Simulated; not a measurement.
# CeCoSi: single point with PBEsol

CeCoSi:

```
Ce Co Si
1.0
     4.02433    0.00000    0.00000
     0.00000    4.02433    0.00000
     0.00000    0.00000    6.84343
Ce Co Si
2 2 2
Direct
  0.50000 0.00000 0.68323
  0.00000 0.50000 0.31677
  0.50000 0.50000 0.00000
  0.00000 0.00000 0.00000
  0.50000 0.00000 0.16937
  0.00000 0.50000 0.83063
```

The cell is a database's computed one.

```
Program             : unnamed code
Task                : single point
Functional          : PBEsol
Potentials or basis : built-in PAW
Cutoff              : 420 eV (not typed: the program's choice for these potentials)
k mesh              : 7 × 7 × 4
Occupations         : fermi-dirac, width 0.05 eV
Spin                : collinear spin, ferromagnetic start
Starting moments    : [1.0, 1.0, 2.0, 2.0, 0.0, 0.0] μB
```

- Pressure: -3.7 GPa
- Band gap on the k mesh: none (metal or under the smearing width)
- Net moment: 0.74 μB per cell
- Absolute moment: 3.09 μB per cell
- Site moments: Ce +0.69; Co -0.57; Si -0.00 μB

Stress tensor (GPa, compression positive):
```
-4.08  0.00  0.00
 0.00 -4.08  0.00
 0.00  0.00 -2.83
```

Levels at points of the mesh, in eV from the Fermi level:
Spin up:
| k point | band 32 | band 33 | band 34 | band 35 | band 36 | band 37 |
| --- | --- | --- | --- | --- | --- | --- |
| (0.00, 0.00, 0.00) | -0.36 | -0.25 | 0.00 | 0.00 | 0.16 | 0.35 |
| (0.00, 0.00, -0.50) | -0.01 | 0.12 | 0.13 | 0.13 | 0.16 | 0.20 |
Spin down:
```tsv
k point	band 29	band 30	band 31	band 32	band 33	band 34	band 35	band 36	band 37	band 38
(0.00, 0.00, 0.00)	-1.17	-0.90	-0.78	-0.14	0.01	0.02	0.42	0.42	0.68	0.69
(0.00, 0.00, -0.50)	-1.09	-1.09	-0.98	-0.90	0.51	0.51	0.53	0.62	0.64	0.64
```

Wall time 19 s on 2 threads of Intel(R) Xeon(R) 6975P-C (Granite Rapids) (shared host), peak memory 0.73 GiB.

Caveat: the magnetic or orbital state may not be the lowest; spin-orbit coupling is left out, which moves the levels of the heavy elements; without U or exact exchange the f levels are misplaced, which can close gaps and shift moments and volumes; the PAW data sets come from PBE, with cores solved anew for the run's functional, which leaves a small shift of forces and pressure; the starting moments weren't kept. The state reached can hang on the start; a lower one may exist.
